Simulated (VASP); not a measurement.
**LiB: equation of state with PBE**

Crystal: LiB.

```
B Li
1.0
     4.00970    0.00000    0.00000
    -2.00485    3.47251    0.00000
     0.00000    0.00000    3.09538
B Li
2 2
Direct
  0.00000 0.00000 0.75000
  0.00000 0.00000 0.25000
  0.66667 0.33333 0.75000
  0.33333 0.66667 0.25000
```

The cell comes from a database or a generator and needn't be the stable form of this composition.

```yaml
Program: VASP 6.6.1
Task: equation of state
Functional: PBE
Potentials_or_basis: VASP PAW PBE potentials, release 64 (B, Li_sv)
Cutoff: 520 eV
k_mesh: 8 × 8 × 9
Occupations: fermi-dirac, width 0.05 eV
Spin: no spin polarisation
```

```json
{"Equilibrium volume": "10.91 Å³/atom", "Bulk modulus at fixed shape and positions": "82 GPa", "Pressure derivative of the bulk modulus": "3.4"}
```

Energy against volume, from the lowest point:
```csv
volume (Å³/atom),energy (meV/atom)
10.128,15.69
10.344,7.87
10.559,2.80
10.775,0.24
10.990,0.00
11.206,1.87
11.421,5.68
```

All runs of the series together: 120 s on 1 thread of AMD EPYC 9R45 (Zen 5) (shared host).

Caveat: the cutoff is under 1.25 times the usual one of these potentials, so pressure, stress and relaxed cells hold a basis-set (Pulay) error; the cell was scaled at fixed shape and fractional positions, which overstates the stiffness of a crystal with free parameters, most of all of layers and chains.
